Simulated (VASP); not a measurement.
# TiS (P-6m2) in VASP: a series of runs

One crystal, TiS, is run at these levels: RPBE+U; tasks: single point.

All numbers are computed with VASP 6.6.1; they aren't measurements. Logs are shortened: lines on timing, memory, paths and dates and some standing lists are left out, and cuts for length are marked.

**1. The undisturbed crystal**

It takes space group P-6m2 (No. 187, hexagonal). Conventional cell: a = 3.267 Å, b = 3.267 Å, c = 3.217 Å, α = 90.00°, β = 90.00°, γ = 120.00°. Ti (site symmetry -6m2) is surrounded by 6 S at 2.48 Å. S (site symmetry -6m2) is surrounded by 6 Ti at 2.48 Å.

The cell comes from a database or a generator and needn't be the stable form of this composition.

**2. Single point, RPBE+U (volume scaled by 1.04)**

File INCAR:

```
SYSTEM = TiS
PREC = Accurate
ENCUT = 520
EDIFF = 1E-7
ISMEAR = -1
SIGMA = 0.1
LREAL = .False.
LASPH = .True.
NELM = 150
ALGO = Fast
ISIF = 2
LWAVE = .False.
LCHARG = .False.
LMAXMIX = 4
LDAU = .True.
LDAUTYPE = 2
LDAUL = 2 -1
LDAUU = 6.2 0
LDAUJ = 0 0
LDAUPRINT = 1
GGA = RP
NBANDS = 16
```

File KPOINTS:

```
regular mesh
0
Gamma
  9 9 8
  0 0 0
```

File POSCAR:

```
TiS
1.0
    3.3101648012      0.0000000000      0.0000000000
   -1.6550824006      2.8666868085      0.0000000000
    0.0000000000      0.0000000000      3.2593967294
Ti S
1 1
Direct
    0.6666666667      0.3333333333      0.0000000000
    0.0000000000      0.0000000000      0.5000000000
```

Potentials or basis: VASP PAW PBE potentials, release 64 (Ti_sv, S).

Run with:

```
$ cat potpaw_PBE.64/Ti_sv/POTCAR potpaw_PBE.64/S/POTCAR > POTCAR
$ mpirun -np 1 vasp_std > vasp.out
```

OUTCAR:

```text
SYSTEM = TiS
   PREC = Accurate
   ENCUT = 520
   EDIFF = 1E-7
   ISMEAR = -1
   LREAL = .False.
   LASPH = .True.
   NELM = 150
   ISIF = 2
   GGA = RP

 ion  position               nearest neighbor table
   1  0.667  0.333  0.000-   2 2.51   2 2.51   2 2.51   2 2.51   2 2.51   2 2.51
   2  0.000  0.000  0.500-   1 2.51   1 2.51   1 2.51   1 2.51   1 2.51   1 2.51

  LATTYP: Found a hexagonal cell.
 ALAT       =     3.3101648012
 C/A-ratio  =     0.9846629776

  Lattice vectors:

 A1 = (   3.3101648012,   0.0000000000,   0.0000000000)
 A2 = (  -1.6550824006,   2.8666868085,   0.0000000000)
 A3 = (   0.0000000000,   0.0000000000,   3.2593967294)

Analysis of symmetry for initial positions (statically):
=====================================================================
 Subroutine PRICEL returns:
 Original cell was already a primitive cell.

 Routine SETGRP: Setting up the symmetry group for a
 hexagonal supercell.

 Subroutine GETGRP returns: Found 12 space group operations
 (whereof 12 operations were pure point group operations)
 out of a pool of 24 trial point group operations.

The static configuration has the point symmetry D_3h.

Analysis of symmetry for dynamics (positions and initial velocities):
=====================================================================
 Subroutine PRICEL returns:
 Original cell was already a primitive cell.

 Routine SETGRP: Setting up the symmetry group for a
 hexagonal supercell.

 Subroutine GETGRP returns: Found 12 space group operations
 (whereof 12 operations were pure point group operations)
 out of a pool of 24 trial point group operations.

The dynamic configuration has the point symmetry D_3h.

 Subroutine INISYM returns: Found 12 space group operations
 (whereof 12 operations are pure point group operations),
 and found     1 'primitive' translations

----------------------------------------------------------------------------------------

                                     Primitive cell

  volume of cell :      30.9291

  direct lattice vectors                    reciprocal lattice vectors
     3.310164801  0.000000000  0.000000000     0.302099762  0.174417379  0.000000000
    -1.655082401  2.866686808  0.000000000     0.000000000  0.348834758  0.000000000
     0.000000000  0.000000000  3.259396729     0.000000000  0.000000000  0.306805241

  length of vectors
     3.310164801  3.310164801  3.259396729     0.348834758  0.348834758  0.306805241

  position of ions in fractional coordinates (direct lattice)
     0.666666667  0.333333333  0.000000000
     0.000000000  0.000000000  0.500000000

  ion indices of the primitive-cell ions
   primitive index   ion index
                 1           1
                 2           2

----------------------------------------------------------------------------------------

 KPOINTS: regular mesh

Automatic generation of k-mesh.
 Grid dimensions read from file:
 generate k-points for:    9    9    8

 Generating k-lattice:

  Cartesian coordinates                     Fractional coordinates (reciprocal lattice)
     0.033566640  0.019379709  0.000000000     0.111111111  0.000000000  0.000000000
     0.000000000  0.038759418  0.000000000     0.000000000  0.111111111  0.000000000
     0.000000000  0.000000000  0.038350655     0.000000000  0.000000000  0.125000000

  Length of vectors
     0.038759418  0.038759418  0.038350655

  Shift w.r.t. Gamma in fractional coordinates (k-lattice)
     0.000000000  0.000000000  0.000000000

 Subroutine IBZKPT returns following result:
 ===========================================

 Found     60 irreducible k-points:

 Following reciprocal coordinates:
            Coordinates               Weight
  0.000000  0.000000  0.000000      1.000000
  0.111111 -0.000000  0.000000      6.000000
  0.222222  0.000000  0.000000      6.000000
  0.333333  0.000000  0.000000      6.000000
  0.444444  0.000000  0.000000      6.000000
  0.111111  0.111111  0.000000      6.000000
[... 16 lines left out ...]
  0.333333  0.222222  0.125000     24.000000
  0.333333  0.333333  0.125000      4.000000
 [... further k-points ...]
   k-points           NKPTS =     60   k-points in BZ     NKDIM =     60   number of bands    NBANDS=     16
   number of dos      NEDOS =    301   number of ions     NIONS =      2
   total plane-waves  NPLWV =  18816
   dimension x,y,z NGX =    28 NGY =   28 NGZ =   24
   dimension x,y,z NGXF=    56 NGYF=   56 NGZF=   48
   ions per type =               1   1
   NGX,Y,Z   is equivalent  to a cutoff of  14.06, 14.06, 12.24 a.u.
   NGXF,Y,Z  is equivalent  to a cutoff of  28.12, 28.12, 24.48 a.u.
 SYSTEM =  TiS
   PREC   = accura    normal or accurate (medium, high low for compatibility)
   ISTART =      0    job   : 0-new  1-cont  2-samecut
   ICHARG =      2    charge: 1-file 2-atom 10-const
   ISPIN  =      1    spin polarized calculation?
   LNONCOLLINEAR =      F non collinear calculations
   LSORBIT =      F    spin-orbit coupling
   LASPH  =      T    aspherical Exc in radial PAW
   ENCUT  =  520.0 eV  38.22 Ry    6.18 a.u.   6.15  6.15  6.06*2*pi/ulx,y,z
   NELM   =    150;   NELMIN=  2; NELMDL= -5     # of ELM steps
   EDIFF  = 0.1E-06   stopping-criterion for ELM
   LREAL  =      F    real-space projection
   EDIFFG = 0.1E-05   stopping-criterion for IOM
   NSW    =      0    number of steps for IOM
   IBRION =     -1    ionic relax: 0-MD 1-quasi-New 2-CG
   NFREE  =      0    steps in history (QN), initial steepest desc. (CG)
   ISIF   =      2    stress and relaxation
   ISYM   =      2    0-nonsym 1-usesym 2-fastsym
   POTIM  = 0.5000    time-step for ionic-motion
   TEBEG  =    0.0;   TEEND  =   0.0 temperature during run
   PSTRESS=    0.0 pullay stress
   NELECT =      18.0000    total number of electrons
   NUPDOWN=      -1.0000    fix difference up-down
   EMIN   =  10.00;   EMAX   =-10.00  energy-range for DOS
   EFERMI =   0.00;   METHOD = LEGACY
   ISMEAR =    -1;   SIGMA  =   0.10  broadening in eV -4-tet -1-fermi 0-gaus
   EFERMI_NEDOS =   21; number of points for ismear=-14 and -15
   IALGO  =     68    algorithm
   IMIX   =      4    mixing-type and parameters
     AMIX     =   0.40;   BMIX     =  1.00
     AMIX_MAG =   1.60;   BMIX_MAG =  1.00
  volume/ion in A,a.u.               =      15.46       104.36
  Fermi-wavevector in a.u.,A,eV,Ry     =   1.366816  2.582907 25.418203  1.868185
  Thomas-Fermi vector in A             =   2.492923
   LORBIT       =      0    0 simple, 1 ext, 2 COOP (PROOUT), +10 PAW based schemes
 LDA+U is selected, type is set to LDAUTYPE =  2
   angular momentum for each species LDAUL =     2   -1
   U (eV)           for each species LDAUU =   6.2  0.0
   J (eV)           for each species LDAUJ =   0.0  0.0
   GGA     = RP    functional components
   LHFCALC =     F    Hartree Fock is set to
   AEXX    =    0.0000 exact exchange contribution
   IVDW    =     0    specifies the selected vdW correction
   LEPSILON=     F    determine dielectric tensor
   LRPA    =     F    only Hartree local field effects (RPA)
 non-spin polarized calculation
 RMM-DIIS sequential band-by-band and
  energy-cutoff  :      520.00
  volume of cell :       30.93
 maximum number of plane-waves:       853
 NGX is ok and might be reduce to    28
   NGX = 13   NGY = 13   NGZ = 13

atom =   1  type =  1  l = 2

 onsite density matrix

spin component  1

  0.1967 -0.0000  0.0000 -0.0000 -0.0000
 -0.0000  0.1175  0.0000 -0.0000  0.0000
  0.0000  0.0000  0.2406 -0.0000 -0.0000
 -0.0000 -0.0000 -0.0000  0.1175 -0.0000
 -0.0000  0.0000 -0.0000 -0.0000  0.1967

spin component  2

  0.1967 -0.0000  0.0000 -0.0000 -0.0000
 -0.0000  0.1175  0.0000 -0.0000  0.0000
  0.0000  0.0000  0.2406 -0.0000 -0.0000
 -0.0000 -0.0000 -0.0000  0.1175 -0.0000
 -0.0000  0.0000 -0.0000 -0.0000  0.1967

 occupancies and eigenvectors

  o =  0.1175  v = -0.0000 -1.0000  0.0000 -0.0000 -0.0000  0.0000  0.0000  0.0000  0.0000  0.0000      0.0000  0.0000  0.0000  0.0000  0.0000  0.0000  0.0000  0.0000  0.0000  0.0000
  o =  0.1175  v =  0.0000  0.0000  0.0000  0.0000  0.0000 -0.0000 -1.0000  0.0000 -0.0000 -0.0000      0.0000  0.0000  0.0000  0.0000  0.0000  0.0000  0.0000  0.0000  0.0000  0.0000
  o =  0.1175  v =  0.0000 -0.0000  0.0000  1.0000  0.0000  0.0000  0.0000  0.0000  0.0000  0.0000      0.0000  0.0000  0.0000  0.0000  0.0000  0.0000  0.0000  0.0000  0.0000  0.0000
  o =  0.1175  v =  0.0000  0.0000  0.0000  0.0000  0.0000  0.0000 -0.0000  0.0000  1.0000  0.0000      0.0000  0.0000  0.0000  0.0000  0.0000  0.0000  0.0000  0.0000  0.0000  0.0000
  o =  0.1967  v = -0.1610  0.0000 -0.0000  0.0000 -0.9870  0.0000  0.0000  0.0000  0.0000  0.0000      0.0000  0.0000  0.0000  0.0000  0.0000  0.0000  0.0000  0.0000  0.0000  0.0000
  o =  0.1967  v =  0.0000  0.0000  0.0000  0.0000  0.0000 -0.1610  0.0000 -0.0000  0.0000 -0.9870      0.0000  0.0000  0.0000  0.0000  0.0000  0.0000  0.0000  0.0000  0.0000  0.0000
  o =  0.1967  v =  0.0000  0.0000  0.0000  0.0000  0.0000 -0.9870 -0.0000  0.0000  0.0000  0.1610      0.0000  0.0000  0.0000  0.0000  0.0000  0.0000  0.0000  0.0000  0.0000  0.0000
  o =  0.1967  v = -0.9870 -0.0000  0.0000  0.0000  0.1610  0.0000  0.0000  0.0000  0.0000  0.0000      0.0000  0.0000  0.0000  0.0000  0.0000  0.0000  0.0000  0.0000  0.0000  0.0000
  o =  0.2406  v =  0.0000  0.0000  0.0000  0.0000  0.0000  0.0000  0.0000  1.0000 -0.0000 -0.0000      0.0000  0.0000  0.0000  0.0000  0.0000  0.0000  0.0000  0.0000  0.0000  0.0000
  o =  0.2406  v =  0.0000  0.0000  1.0000 -0.0000 -0.0000  0.0000  0.0000  0.0000  0.0000  0.0000      0.0000  0.0000  0.0000  0.0000  0.0000  0.0000  0.0000  0.0000  0.0000  0.0000

 number of electron      18.0000003 magnetization

 Free energy of the ion-electron system (eV)
  ---------------------------------------------------
  ext. energy  EPLUGINS =         0.00000000
  ---------------------------------------------------
  free energy    TOTEN  =        -9.44193449 eV

  energy without entropy =       -9.43166158  energy(sigma->0) =       -9.43679804

 E-fermi :  10.2400     XC(G=0): -11.4762

 val. band max:       10.2387926086   @ k =   0.0000   0.0000   0.3750
 cond. band min:      10.3389556523   @ k =   0.1111  -0.0000   0.5000
 fundamental gap:      0.1001630437
 Fermi energy:        10.2399874535

 k-point     1 :       0.0000    0.0000    0.0000
  band No.  band energies     occupation
      1     -49.1856      2.00000
      2     -25.3438      2.00000
      3     -25.2085      2.00000
      4     -25.2085      2.00000
      5      -5.8350      2.00000
      6       6.8173      2.00000
[... 8 lines left out ...]
     15      17.9379      0.00000
     16      17.9562      0.00000

 k-point     2 :       0.1111   -0.0000    0.0000
  band No.  band energies     occupation
      1     -49.1837      2.00000
      2     -25.3413      2.00000
      3     -25.2269      2.00000
      4     -25.2127      2.00000
      5      -5.6829      2.00000
      6       6.0931      2.00000
[... 8 lines left out ...]
     15      17.0650      0.00000
     16      18.5052      0.00000

 k-point     3 :       0.2222    0.0000    0.0000
  band No.  band energies     occupation
      1     -49.1789      2.00000
      2     -25.3351      2.00000
      3     -25.2733      2.00000
      4     -25.2233      2.00000
      5      -5.2637      2.00000
      6       4.6967      2.00000
[... 8 lines left out ...]
     15      17.3664      0.00000
     16      18.7869      0.00000

 k-point     4 :       0.3333    0.0000    0.0000
  band No.  band energies     occupation
      1     -49.1735      2.00000
      2     -25.3280      2.00000
      3     -25.3256      2.00000
      4     -25.2353      2.00000
      5      -4.7047      2.00000
      6       3.3482      2.00000
[... 8 lines left out ...]
     15      17.7031      0.00000
     16      19.6228      0.00000
[... 324 lines left out ...]
 k-point    22 :       0.2222    0.2222    0.1250
  band No.  band energies     occupation
      1     -49.1696      2.00000
      2     -25.3437      2.00000
      3     -25.3252      2.00000
      4     -25.2584      2.00000
      5      -4.3469      2.00000
      6       3.4449      2.00000
[... 8 lines left out ...]
     15      17.7935      0.00000
     16      18.7588      0.00000

 k-point    23 :       0.3333    0.2222    0.1250
  band No.  band energies     occupation
      1     -49.1669      2.00000
      2     -25.3399      2.00000
      3     -25.3371      2.00000
      4     -25.2780      2.00000
      5      -4.0189      2.00000
      6       3.0862      2.00000
[... 8 lines left out ...]
     15      17.7908      0.00000
     16      18.7956      0.00000

 k-point    24 :       0.3333    0.3333    0.1250
  band No.  band energies     occupation
      1     -49.1660      2.00000
      2     -25.3382      2.00000
      3     -25.3225      2.00000
      4     -25.3041      2.00000
      5      -3.9048      2.00000
      6       3.4899      2.00000
[... 8 lines left out ...]
     15      17.9530      0.00000
     16      18.1068      0.00000

 [... further k-points ...]
[... 5 lines left out ...]
  --------------------------------------------------------------------------------------
  -------------------------------------------------------------------------------------
  Total        1.3611965      1.3611965      1.6285991      0.0000000      0.0000000      0.0000000
  in kB       70.5122098     70.5122098     84.3641015      0.0000000      0.0000000      0.0000000
  external PRESSURE =      75.1295070 kB  Pullay stress =       0.0000000 kB

 VOLUME and BASIS-vectors are now :
 -----------------------------------------------------------------------------
  energy-cutoff  :      520.00
  volume of cell :       30.93
      direct lattice vectors                 reciprocal lattice vectors
     3.310164801  0.000000000  0.000000000     0.302099762  0.174417379  0.000000000
    -1.655082401  2.866686808  0.000000000     0.000000000  0.348834758  0.000000000
     0.000000000  0.000000000  3.259396729     0.000000000  0.000000000  0.306805241

 POSITION                                       TOTAL-FORCE (eV/Angst)
 -----------------------------------------------------------------------------------
      1.65508      0.95556      0.00000         0.000000      0.000000      0.000000
      0.00000      0.00000      1.62970        -0.000000      0.000000      0.000000
 -----------------------------------------------------------------------------------
    total drift:                               -0.000000      0.000000      0.000000

  FREE ENERGIE OF THE ION-ELECTRON SYSTEM (eV)
  ---------------------------------------------------
  free  energy   TOTEN  =        -9.4419344937 eV

  energy  without entropy=       -9.4316615845  energy(sigma->0) =       -9.43679804
```

It took 52 s on 1 thread of Intel Xeon Platinum 8488C (Sapphire Rapids), shared host; peak memory 0.16 GiB.

Results:

```
Free energy            : -9.4419 eV
Pressure               : 7.5 GPa
Band gap on the k mesh : none (metal or under the smearing width)
```

Eigenvalues of the final occupation matrices:
```
    site  spin  trace               eigenvalues
site 1 d     1   0.87  0.12 0.12 0.20 0.20 0.24
site 1 d     2   0.87  0.12 0.12 0.20 0.20 0.24
```

Caveat: the PAW data sets were made with another functional, which shifts forces and pressure a little; U without spin polarisation on a metal has little footing.

**3. Single point, RPBE+U (volume scaled by 1.02)**

File INCAR:

```
SYSTEM = TiS
ALGO = Normal
EDIFF = 1E-6
ENCUT = 520
GGA = RP
ISIF = 2
ISMEAR = -1
LASPH = .TRUE.
LCHARG = .TRUE.
LDAU = .TRUE.
LDAUJ = 0 0
LDAUL = 2 -1
LDAUPRINT = 1
LDAUTYPE = 2
LDAUU = 6.2 0
LELF = .TRUE.
LMAXMIX = 4
LREAL = .FALSE.
LVHAR = .TRUE.
LWAVE = .FALSE.
NBANDS = 16
NELM = 150
PREC = Accurate
SIGMA = 0.1
```

File KPOINTS:

```
k-points
0
G
  9 9 8
  0 0 0
```

File POSCAR:

```
TiS
1.0
    3.2888083047      0.0000000000      0.0000000000
   -1.6444041524      2.8481915400      0.0000000000
    0.0000000000      0.0000000000      3.2383677780
Ti S
1 1
Direct
    0.6666666667      0.3333333333      0.0000000000
    0.0000000000      0.0000000000      0.5000000000
```

Potentials or basis: VASP PAW PBE potentials, release 64 (Ti_sv, S).

Run with:

```
$ cat potpaw_PBE.64/Ti_sv/POTCAR potpaw_PBE.64/S/POTCAR > POTCAR
$ mpirun -np 1 vasp_std > vasp.out
```

Wall time 22 s (1 thread of Intel Xeon Platinum 8488C (Sapphire Rapids), shared host); peak memory 0.15 GiB.

The run converged. Its results:

```
Free energy            : -9.4078 eV
Pressure               : 10.7 GPa
Band gap on the k mesh : none (metal or under the smearing width)
```

Stress tensor (GPa, compression positive):
```
10.00  0.00  0.00
 0.00 10.00  0.00
 0.00  0.00 12.17
```

Levels at points of the mesh, in eV from the Fermi level:
```csv
k point,band 7,band 8,band 9,band 10,band 11,band 12
"(0.00, 0.00, 0.00)",-3.45,-3.31,-2.37,1.77,1.77,2.35
"(0.00, 0.00, 0.50)",-2.79,-2.79,-0.07,-0.07,1.43,1.91
```

Eigenvalues of the final occupation matrices:
| site | spin | trace | eigenvalues |
| --- | --- | --- | --- |
| site 1 d | 1 | 0.88 | 0.12 0.12 0.20 0.20 0.24 |
| site 1 d | 2 | 0.88 | 0.12 0.12 0.20 0.20 0.24 |

Caveat: the PAW data sets were made with another functional, which shifts forces and pressure a little; U without spin polarisation on a metal has little footing.

[end of part 1 of 2]
